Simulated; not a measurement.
**BaFeO3: equation of state with LDA**

Crystal: BaFeO3.

```
Ba Fe O
1.0
     4.02000    0.00000    0.00000
     0.00000    4.02000    0.00000
     0.00000    0.00000    4.02000
Ba Fe O
1 1 3
Cartesian
  0.0000 0.0000 0.0000
  2.0100 2.0100 2.0100
  2.0100 0.0000 2.0100
  0.0000 2.0100 2.0100
  2.0100 2.0100 0.0000
```

* Program: an electronic-structure code
* Task: equation of state
* Functional: LDA
* Potentials or basis: all-electron LAPW, scalar-relativistic
* Basis error allowed: 0.002 eV/atom
* k mesh: 7 × 7 × 7
* Occupations: fermi-dirac, width 0.05 eV
* Spin: collinear spin, ferromagnetic start
* Starting moments: [0.0, 3.0, 0.0, 0.0, 0.0] μB

```json
{
  "Equilibrium volume": "11.42 Å³/atom (rough: see the caveat)",
  "Bulk modulus": "179 GPa (rough)"
}
```

Energy against volume, from the lowest point:
```tsv
volume (Å³/atom)	energy (meV/atom)
12.213	0.00
12.473	18.94
12.733	41.81
12.993	68.19
13.253	97.64
13.513	129.80
13.773	164.30
```

All runs of the series together: 6.8 min on 4 threads of Intel(R) Xeon(R) Processor @ 2.50GHz (Skylake/Cascade Lake), on a shared host.

Caveat: the minimum lies near or beyond the end of the volumes run. Spin-orbit coupling is left out, which matters for the levels of Ba.
